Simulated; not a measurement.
# TiTe (P6_3/mmc): notebook

The runs below take TiTe through band structure, phonons, with PBEsol.

Program: an electronic-structure code. These are calculated values, not measurements. Logs are shortened: lines on timing, memory, paths and dates and some standing lists are left out, and cuts for length are marked.

## 1. Starting point

It takes space group P6_3/mmc (No. 194, hexagonal). The conventional cell has a = 3.842 Å, b = 3.842 Å, c = 6.403 Å, α = 90.00°, β = 90.00°, γ = 120.00°. Around Te (site symmetry -6m2) lie 6 Ti at 2.74 Å. Ti (site symmetry -3m) is surrounded by 6 Te at 2.74 Å.

## 2. Band structure, PBEsol, spin-orbit coupling, no magnetisation

input.yaml reads:

```yaml
crystal:
  lattice:
    - [3.842, 0.0, 0.0]
    - [-1.921, 3.3272696013, 0.0]
    - [0.0, 0.0, 6.403]
  atoms:
    - { symbol: Te, position: [0.6666666667, 0.3333333333, 0.75] }
    - { symbol: Te, position: [0.3333333333, 0.6666666667, 0.25] }
    - { symbol: Ti, position: [0.0, 0.0, 0.5] }
    - { symbol: Ti, position: [0.0, 0.0, 0.0] }
hamiltonian:
  xc: pbesol
  pseudopotentials: { kind: paw_fr }
magnetization:
  noncollinear: true
  spin_orbit: true
kpoints:
  mp_grid: { grid: [8, 8, 4] }
  band_path:
    path:
      - [[0.0, 0.0, 0.0], [0.5, 0.0, 0.0], [0.3333333333, 0.3333333333, 0.0], [0.0, 0.0, 0.0], [0.0, 0.0, 0.5], [0.5, 0.0, 0.5], [0.3333333333, 0.3333333333, 0.5], [0.0, 0.0, 0.5]]
      - [[0.5, 0.0, 0.5], [0.5, 0.0, 0.0]]
      - [[0.3333333333, 0.3333333333, 0.0], [0.3333333333, 0.3333333333, 0.5]]
    npoints: 14
scf:
  occupations: { method: fermi_dirac, width: 0.05 }
  n_extra_bands: 10
output:
  forces: true
  stress: true
  eigenvalues: true
  fatbands: false
  write_density: true
  write_potential: true
  elf: true
  volumetric_format: npy
```

Potentials or basis: built-in PAW.

The run is started by

```
dft run input.yaml --threads 2 --pin off --max-ram 5632MiB --backend cpu --events-out ev --progress --plain --runs-dir out
```

The log of the run:

```text
Warning: RAYON_NUM_THREADS=2 ignored (pool sized by the plan → 2); use --threads N
scf.n_extra_bands = 10 over 56 filled bands (N_el = 56.0): the run solves 66 bands
Engine: dft, x86_64-unknown-linux-gnu
Pseudopotentials: kind: paw_fr
Pseudopotential: Te, paw_fr, valence charge 16, recommended cutoff 420 eV (normal), Te.paw#standard-fr
Pseudopotential: Ti, paw_fr, valence charge 12, recommended cutoff 420 eV (normal), Ti.paw#standard-fr
Functional definition: PBEsol
  exchange = pbesol_x
  correlation = pbesol_c
non-collinear run that drives no moment, with spin-orbit: no starting moment large enough to seed its density (crystal.atoms[].spin), no starting occupations that ask for one, no magnetisation constraint and no magnetic field, so the semilocal B_xc is pinned to zero
Crystal: 4 atoms, lattice volume = 81.852 Å³
Basis set: ecut = 420 eV, 1617 PW (Γ), exchange–correlation on 54×54×90 points (8 copies of the dense FFT grid, shifted against one another)
Bands: 66, of which v1, the nominal top of the filled ones, is band 56 counted from 1 (55 counted from 0)
Symmetry: 24 space group operations + 24 with time reversal
Magnetic group: BNS 194.264 (UNI 1494), of the structure as read, at distance tolerance 4.3e-5 Å
k-points: 30 of 256
Projection manifold: j_resolved (fully-relativistic pseudo-atomic orbitals)
Non-local potential: Te, projectors of the file, l = 0: 2, l = 1: 4, l = 2: 4, l = 3: 4
Non-local potential: Ti, projectors of the file, l = 0: 3, l = 1: 4, l = 2: 6, l = 3: 2
PAW form: soft (Blöchl's): semilocal exchange-correlation on the pseudo side does not see the compensation charge
PAW frozen core: Te, regenerated for the run's functional, and the local potential with it (the file was generated under x = pbe(κ = 0.804, μ = 0.2195149727645171), c = pbe(β = 0.06672455060314922))
PAW frozen core: Ti, regenerated for the run's functional, and the local potential with it (the file was generated under x = pbe(κ = 0.804, μ = 0.2195149727645171), c = pbe(β = 0.06672455060314922))
PAW one-centre angular grid: Te, 590 points (default); XC on 64 Gauss nodes
PAW one-centre angular grid: Ti, 590 points (default); XC on 96 Gauss nodes
Initial density: superposition of atomic densities (chi_scale 0.1, normalization cell, long waves kept (reshape's long-wave potential 0.00 eV rms))
Initial wavefunctions: pseudopotential atomic-orbital guess
Functional: x = pbesol(κ = 0.804, μ = 0.12345679012345678), c = pbesol(β = 0.046)
SCF iter   1: F=—  HF=-18760.434784 eV  |F-HF|=—  |Δ(HF+E_count)|=         —  Δρ=7.11e-2  dr2=7.88e0  dr2_m=0.00e0 (ungated)  ethr=3.10e-3  |M|=0.00e0 ∫|m|=0.00e0 μB  |m|>n=0.0e0 m-floor=0.0e0 τ_xc=0.0e0  β_m=0.30  ⟨swp⟩=6.4  Hψ=4565  notcnv=0
preconditioner: auto → Kerker (q_TF=auto, 2.561 Å⁻¹)  [metal: Δε(μ)=0.048 eV  Ē_g=5.298 eV  σ=0.050 eV  W_gap=0.23  n_scr=22 (ndim 8)  ℏωp=18.4 eV  f_vac=0.000  D(μ)=4.56/eV (n_scr^D=36)]
spin=Noncollinear: Kerker preconditioning applied to the charge; magnetization (m_x, m_y, m_z) channels mix plain (no charge-response kernel on spin).
SCF iter   2: F=—  HF=-18759.225058 eV  |F-HF|=—  |Δ(HF+E_count)|=    1.21e0  Δρ=3.22e-2  dr2=1.76e0  dr2_m=0.00e0 (ungated)  ethr=3.10e-3  |M|=0.00e0 ∫|m|=0.00e0 μB  |m|>n=0.0e0 m-floor=0.0e0 τ_xc=0.0e0  β_m=0.40  ⟨swp⟩=3.4  Hψ=1740  notcnv=0
SCF iter   3: F=—  HF=-18758.844524 eV  |F-HF|=—  |Δ(HF+E_count)|=   3.81e-1  Δρ=1.57e-2  dr2=3.09e-1  dr2_m=0.00e0 (ungated)  ethr=3.10e-3  |M|=0.00e0 ∫|m|=0.00e0 μB  |m|>n=0.0e0 m-floor=0.0e0 τ_xc=0.0e0  β_m=0.63  ⟨swp⟩=2.3  Hψ=1392  notcnv=0
SCF iter   4: F=—  HF=-18758.737328 eV  |F-HF|=—  |Δ(HF+E_count)|=   1.07e-1  Δρ=4.39e-3  dr2=1.73e-2  dr2_m=0.00e0 (ungated)  ethr=5.51e-4  |M|=0.00e0 ∫|m|=0.00e0 μB  |m|>n=0.0e0 m-floor=0.0e0 τ_xc=0.0e0  β_m=0.74  ⟨swp⟩=2.7  Hψ=1626  notcnv=0
SCF iter   5: F=—  HF=-18758.733362 eV  |F-HF|=—  |Δ(HF+E_count)|=   3.97e-3  Δρ=1.09e-3  dr2=1.42e-3  dr2_m=0.00e0 (ungated)  ethr=3.09e-5  |M|=0.00e0 ∫|m|=0.00e0 μB  |m|>n=0.0e0 m-floor=0.0e0 τ_xc=0.0e0  β_m=0.85  ⟨swp⟩=2.4  Hψ=1596  notcnv=0
SCF iter   6: F=—  HF=-18758.733383 eV  |F-HF|=—  |Δ(HF+E_count)|=   2.09e-5  Δρ=6.09e-4  dr2=4.42e-4  dr2_m=0.00e0 (ungated)  ethr=2.53e-6  |M|=0.00e0 ∫|m|=0.00e0 μB  |m|>n=0.0e0 m-floor=0.0e0 τ_xc=0.0e0  β_m=0.93  ⟨swp⟩=2.0  Hψ=1299  notcnv=0
SCF iter   7: F=—  HF=-18758.733315 eV  |F-HF|=—  |Δ(HF+E_count)|=   6.75e-5  Δρ=1.00e-4  dr2=9.26e-6  dr2_m=0.00e0 (ungated)  ethr=7.89e-7  |M|=0.00e0 ∫|m|=0.00e0 μB  |m|>n=0.0e0 m-floor=0.0e0 τ_xc=0.0e0  β_m=0.96  ⟨swp⟩=2.0  Hψ=1237  notcnv=0
SCF iter   8: F=—  HF=-18758.733313 eV  |F-HF|=—  |Δ(HF+E_count)|=   1.58e-6  Δρ=4.20e-5  dr2=1.54e-6  dr2_m=0.00e0 (ungated)  ethr=1.65e-8  |M|=0.00e0 ∫|m|=0.00e0 μB  |m|>n=0.0e0 m-floor=0.0e0 τ_xc=0.0e0  β_m=0.93  ⟨swp⟩=2.7  Hψ=1763  notcnv=0
SCF iter   9: F=-18758.733313 eV  HF=-18758.733313 eV  |F-HF|=2.22e-8  |Δ(HF+E_count)|=   3.74e-7  Δρ=6.62e-6  dr2=4.36e-8  dr2_m=0.00e0 (ungated)  ethr=1.79e-10  |M|=0.00e0 ∫|m|=0.00e0 μB  |m|>n=0.0e0 m-floor=0.0e0 τ_xc=0.0e0  ⟨swp⟩=8.5  Hψ=6815  notcnv=0
SCF 1 converged in 9 iterations: F = -18758.733313 eV  dr2 = 4.36e-8
NSCF: frozen V_eff on 129 k-points
SCF converged after 9 iterations
Magnetization: |M| = 0.0000 μB,  M = (+0.0000, +0.0000, +0.0000) μB
Absolute magnetization: 0.0000 μB (∫|m|)
  site 0: m = (+0.0000, +0.0000, +0.0000) μB, |m| = 0.0000 μB  (R = 1.13 Å)
  site 1: m = (+0.0000, +0.0000, +0.0000) μB, |m| = 0.0000 μB  (R = 1.13 Å)
  site 2: m = (+0.0000, +0.0000, +0.0000) μB, |m| = 0.0000 μB  (R = 1.13 Å)
  site 3: m = (+0.0000, +0.0000, +0.0000) μB, |m| = 0.0000 μB  (R = 1.13 Å)
Free energy (F): -18758.733313 eV
Harris-Foulkes:  -18758.733313 eV  (|F-HF|=2.22e-8)
Internal energy: -18758.698561 eV  (E = F + TS)
E sigma→0 (E₀):  -18758.715937 eV
Entropy (-TS):   -0.034752 eV (-8.688 meV/atom)
Fermi energy:    14.518579 eV
--- Per-component energies (eV) ---
  E_band       = -675.264662
  E_kinetic    = 916.897478
  E_local      = -3579.467639  (includes V_loc(G=0)·N_el)
  E_nonlocal   = -590.435521
  E_hartree    = 2071.951657
  E_xc         = -444.639259
  E_vxc        = -457.438661  (∫ρ·V_xc dr)
  E_paw        = -11225.112934  (= ΣΔE_a)
  E_vpaw       = -1108.729264  (= ΣTr[D̂ρ^β])
  E_aug_tail   = -0.000194  (compensation charges beyond the density's cutoff)
  E_ewald      = -5908.928768
  E_core_change = 1.036619  (= ΣΔE_core)
  E_smearing   = -0.034752  (= −TS)
  E_closure    = -0.000000  (closes the sum)
  Σ components = -18758.733313   (vs F -18758.733313, Δ=0.00e0)
--- Forces (eV/Å), atoms counted from 1 ---
  atom   1  Te    -0.00000000    -0.00000000     0.00000000
  atom   2  Te    -0.00000000     0.00000000    -0.00000000
  atom   3  Ti     0.00000000    -0.00000000    -0.00000000
  atom   4  Ti     0.00000000    -0.00000000    -0.00000000
  max |Σ_I F_I| component: 4.63e-18 eV/Å
--- Stress (GPa, compression-positive) ---
        1.525443      -0.000000       0.000000
        0.000000       1.525443       0.000000
        0.000000       0.000000       7.209205
  P = ⅓ Tr σ = 3.4200 GPa (34.200 kbar)
--- Band table (eV; the first three rows and the last of 30) ---
  k-point 0: bands = ["-42.5408", "-42.5408", "-42.5264", "-42.5264", "-23.9844", "-23.9844", "-23.9838", "-23.9838", "-23.9784", "-23.9784", "-23.9751", "-23.9751", "-22.5278", "-22.5278", "-22.5247", "-22.5247", "-22.5161", "-22.5161", "-22.5153", "-22.5153", "-22.5141", "-22.5141", "-22.5060", "-22.5060", "-19.4072", "-19.4072", "-19.3733", "-19.3733", "-18.7736", "-18.7736", "-18.7660", "-18.7660", "-18.7520", "-18.7520", "-18.6440", "-18.6440", "0.4527", "0.4527", "2.2090", "2.2090", "7.3370", "7.3370", "10.5884", "10.5884", "10.9628", "10.9628", "12.8182", "12.8182", "12.8358", "12.8358", "13.8683", "13.8683", "13.9393", "13.9393", "13.9545", "13.9545", "13.9975", "13.9975", "14.0857", "14.0857", "14.1021", "14.1021", "15.4624", "15.4624", "15.4802", "15.4802"]
  k-point 1: bands = ["-42.5387", "-42.5387", "-42.5285", "-42.5285", "-23.9843", "-23.9843", "-23.9839", "-23.9839", "-23.9780", "-23.9780", "-23.9756", "-23.9756", "-22.5273", "-22.5273", "-22.5252", "-22.5252", "-22.5171", "-22.5171", "-22.5167", "-22.5167", "-22.5113", "-22.5113", "-22.5064", "-22.5064", "-19.4010", "-19.4010", "-19.3771", "-19.3771", "-18.7704", "-18.7704", "-18.7552", "-18.7552", "-18.7497", "-18.7497", "-18.6634", "-18.6634", "0.6422", "0.6422", "1.8434", "1.8434", "8.0362", "8.0362", "10.8016", "10.8016", "11.1751", "11.1751", "11.5072", "11.5072", "12.4296", "12.4296", "12.7893", "12.7893", "13.9394", "13.9394", "14.0847", "14.0847", "14.0980", "14.0980", "14.7754", "14.7754", "14.8334", "14.8334", "15.6772", "15.6772", "15.8900", "15.8900"]
  k-point 2: bands = ["-42.5336", "-42.5336", "-42.5336", "-42.5336", "-23.9841", "-23.9841", "-23.9841", "-23.9841", "-23.9768", "-23.9768", "-23.9768", "-23.9768", "-22.5262", "-22.5262", "-22.5262", "-22.5262", "-22.5175", "-22.5175", "-22.5175", "-22.5175", "-22.5082", "-22.5082", "-22.5082", "-22.5082", "-19.3879", "-19.3879", "-19.3879", "-19.3879", "-18.7628", "-18.7628", "-18.7628", "-18.7628", "-18.7081", "-18.7081", "-18.7081", "-18.7081", "1.1659", "1.1659", "1.1659", "1.1659", "9.6618", "9.6618", "9.6618", "9.6618", "11.4313", "11.4313", "11.4313", "11.4313", "11.7986", "11.7986", "11.7986", "11.7986", "14.4686", "14.4686", "14.4686", "14.4686", "14.4712", "14.4712", "14.4712", "14.4712", "14.8023", "14.8023", "14.8023", "14.8023", "16.9183", "16.9183"]
  k-point 29: bands = ["-42.5310", "-42.5310", "-42.5310", "-42.5310", "-23.9846", "-23.9846", "-23.9838", "-23.9838", "-23.9729", "-23.9729", "-23.9721", "-23.9721", "-22.5322", "-22.5322", "-22.5263", "-22.5263", "-22.5143", "-22.5143", "-22.5112", "-22.5112", "-22.5037", "-22.5037", "-22.5014", "-22.5014", "-19.4092", "-19.4092", "-19.4019", "-19.4019", "-18.7999", "-18.7999", "-18.7938", "-18.7938", "-18.7027", "-18.7027", "-18.7020", "-18.7020", "2.4140", "2.4140", "2.4205", "2.4205", "8.3368", "8.3368", "8.4368", "8.4368", "9.4327", "9.4327", "9.6579", "9.6579", "10.7201", "10.7201", "10.8229", "10.8229", "14.1271", "14.1271", "14.1284", "14.1284", "15.0482", "15.0482", "15.0637", "15.0637", "15.5510", "15.5510", "15.5590", "15.5590", "15.9738", "15.9738"]
```

Run time: 1.7 min. Hardware: 2 threads of Intel Xeon at 2.50GHz (Skylake/Cascade Lake), shared host; peak memory 1.1 GiB.

Results:

```
Free energy            : -18758.7333 eV
Pressure               : 3.4 GPa
Band gap on the k mesh : none (metal or under the smearing width)
```

Levels at the corners of the path, in eV from the Fermi level:
| point | band 52 | band 53 | band 54 | band 55 | band 56 | band 57 | band 58 | band 59 | band 60 | band 61 |
| --- | --- | --- | --- | --- | --- | --- | --- | --- | --- | --- |
| Γ | -0.65 | -0.58 | -0.58 | -0.56 | -0.56 | -0.52 | -0.52 | -0.43 | -0.43 | -0.42 |
| M | -3.00 | -1.93 | -1.93 | -0.09 | -0.09 | 0.55 | 0.55 | 0.70 | 0.70 | 0.82 |
| K | -3.92 | -0.16 | -0.16 | 0.38 | 0.38 | 0.42 | 0.42 | 0.44 | 0.44 | 0.46 |
| Γ | -0.65 | -0.58 | -0.58 | -0.56 | -0.56 | -0.52 | -0.52 | -0.43 | -0.43 | -0.42 |
| A | -2.72 | -0.05 | -0.05 | -0.05 | -0.05 | -0.05 | -0.05 | -0.05 | -0.05 | 0.28 |
| L | -3.38 | -0.93 | -0.93 | -0.93 | -0.93 | 0.84 | 0.84 | 0.84 | 0.84 | 1.07 |
| H | -3.71 | -0.30 | -0.30 | -0.30 | -0.30 | 0.43 | 0.43 | 0.44 | 0.44 | 1.24 |
| A | -2.72 | -0.05 | -0.05 | -0.05 | -0.05 | -0.05 | -0.05 | -0.05 | -0.05 | 0.28 |
| L | -3.38 | -0.93 | -0.93 | -0.93 | -0.93 | 0.84 | 0.84 | 0.84 | 0.84 | 1.07 |
| M | -3.00 | -1.93 | -1.93 | -0.09 | -0.09 | 0.55 | 0.55 | 0.70 | 0.70 | 0.82 |
| K | -3.92 | -0.16 | -0.16 | 0.38 | 0.38 | 0.42 | 0.42 | 0.44 | 0.44 | 0.46 |
| H | -3.71 | -0.30 | -0.30 | -0.30 | -0.30 | 0.43 | 0.43 | 0.44 | 0.44 | 1.24 |

Caveat: the PAW data sets come from PBE, with cores solved anew for the run's functional, which leaves a small shift of forces and pressure.

[end of part 1 of 2]
